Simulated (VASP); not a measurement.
A run of VASP 6.6.1 is set up as follows.

INCAR

```
PREC     = Accurate       # precision mode
ENCUT    = 600            # plane-wave cutoff, eV
EDIFF    = 1E-6           # SCF threshold, eV
ISMEAR   = 1              # smearing method
SIGMA    = 0.1            # smearing width, eV
LREAL    = F              # projectors in reciprocal space
LASPH    = T              # aspherical terms in the spheres
NELM     = 80             # most SCF steps
ALGO     = Normal         # electronic algorithm
ISIF     = 3              # what is computed and relaxed
LWAVE    = F              # write WAVECAR
LCHARG   = F              # write CHGCAR
GGA      = PS             # functional
IBRION   = 2              # ionic algorithm
NSW      = 90             # ionic steps
EDIFFG   = -0.01          # ionic threshold
KPAR     = 2
```

KPOINTS

```
Automatic mesh
0
Gamma
  16 16 16
```

File POSCAR:

```
TaP
1.0
   -1.6624996000      1.6624996000      5.7006965200
    1.6624996000     -1.6624996000      5.7006965200
    1.6624996000      1.6624996000     -5.7006965200
Ta P
2 2
Direct
    0.7495844200      0.2495844200      0.5000000000
    0.9995844200      0.9995844200      0.0000000000
    0.1664175700      0.6664175700      0.5000000000
    0.4164175700      0.4164175700      0.0000000000
```

Potentials or basis: VASP PAW PBE potentials, release 64 (Ta_pv, P).

Launch:

```console
$ cat potpaw_PBE.64/Ta_pv/POTCAR potpaw_PBE.64/P/POTCAR > POTCAR
$ mpirun -np 2 vasp_std > vasp.out
```

(1) Predict the relaxed volume.

(2) What does it give for the relaxed cell?

(3) Estimate the band gap on the k mesh.

(4) Predict the space group after relaxing (to 0.05 Å).

Results:

(1) 15.47 Å³/atom.

(2) a = 6.107 Å, b = 6.107 Å, c = 6.107 Å, α = 148.53°, β = 148.53°, γ = 45.10°.

(3) none (metal or under the smearing width).

(4) I4_1md (No. 109).

Caveat: the PAW data sets were made with another functional, which shifts forces and pressure a little.

The PBEsol cell relaxation behind this (4 atoms in its input) took 43 min (wall time) on 2 MPI ranks of Intel Xeon Platinum 8488C (Sapphire Rapids). The host was shared, so the time is rough.
